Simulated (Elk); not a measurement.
# LiHPd: computed DOS

```cif
data_structure
_symmetry_space_group_name_H-M 'P 1'
_symmetry_Int_Tables_number 1
_cell_length_a 2.7795
_cell_length_b 2.7795
_cell_length_c 3.9043
_cell_angle_alpha 90.000
_cell_angle_beta 90.000
_cell_angle_gamma 90.000
_cell_volume 30.16
loop_
_atom_site_label
_atom_site_type_symbol
_atom_site_fract_x
_atom_site_fract_y
_atom_site_fract_z
_atom_site_occupancy
Li1 Li 0.50000 0.50000 0.50000 1
H1 H 0.50000 0.50000 0.00000 1
Pd1 Pd 0.00000 0.00000 0.00000 1
```

The runs use the primitive cell with vectors (2.779, 0.000, 0.000), (0.000, 2.779, 0.000), (0.000, 0.000, 3.904) Å, to which the k mesh refers.

The cell is the one relaxed in the Materials Project (mp-1018133), not relaxed further here; entries there can be hypothetical.

Spin polarisation is left out, and whether a magnetic state lies lower isn't shown here.

These are results of DFT, PBE, all-electron APW+lo, Dirac cores, scalar-relativistic bands (Elk 11.2.3 with local patches), not measurements.

Numerical set-up: a Γ-centred 10×10×7 k mesh, Fermi–Dirac smearing of 0.0272 eV, R·Kmax = 8 on the mean sphere radius, lmax = 10, no spin polarisation; no run of a second program bears this one out, and levels, gaps and moments can depend on Elk's basis and start.

States per eV and cell, averaged over 0.6 eV, from -9.6 to 6.4 eV, with energies (bin centres) from the Fermi level; empty bins are left out. The partial columns, the largest 4 alone, are parts inside the muffin-tin spheres by angular momentum, or the part between the spheres (interstitial), summed over atoms of an element.

```csv
E (eV),total,Pd d,interstitial,H s,Pd s
-9.4,0.09,0.01,0.04,0.02,0.01
-8.8,0.30,0.03,0.16,0.07,0.04
-8.2,0.52,0.10,0.24,0.12,0.04
-7.6,1.11,0.27,0.47,0.27,0.05
-7.1,0.84,0.18,0.37,0.21,0.03
-6.5,0.42,0.07,0.19,0.11,0.01
-5.9,0.17,0.02,0.08,0.05,0.00
-5.3,0.02,0.01,0.01,0.00,0.00
-4.8,0.82,0.60,0.20,0.01,0.01
-4.2,3.40,2.33,0.95,0.02,0.03
-3.6,3.05,2.09,0.85,0.00,0.03
-3.0,2.72,2.07,0.57,0.00,0.02
-2.4,4.11,3.34,0.65,0.01,0.04
-1.9,1.99,1.60,0.31,0.01,0.03
-1.3,0.53,0.33,0.15,0.01,0.01
-0.7,0.37,0.16,0.15,0.01,0.01
-0.1,0.40,0.12,0.22,0.01,0.01
0.5,0.51,0.14,0.29,0.01,0.01
1.0,0.73,0.25,0.37,0.02,0.02
1.6,0.77,0.24,0.39,0.02,0.02
2.2,0.63,0.18,0.34,0.03,0.01
2.8,0.46,0.12,0.25,0.02,0.01
3.3,0.27,0.07,0.14,0.01,0.02
3.9,0.24,0.05,0.12,0.01,0.04
4.5,0.73,0.17,0.37,0.06,0.06
5.1,1.15,0.22,0.63,0.08,0.08
5.7,0.72,0.11,0.40,0.07,0.05
6.2,0.71,0.10,0.42,0.07,0.04
```

Q: Which of the resolved shells contributes most within 0.3 eV of the Fermi level?

A: Pd d, with 27 % of all states there; Pd p follows with 7 %.

Q: Where is the centre of the filled Pd d states between -15 eV and the top of the filled states?

A: -3.24 eV from the Fermi level.

Time and hardware: the Elk run behind this (3 atoms in its input) needed 4.5 min (wall time) on one thread (processor not recorded).
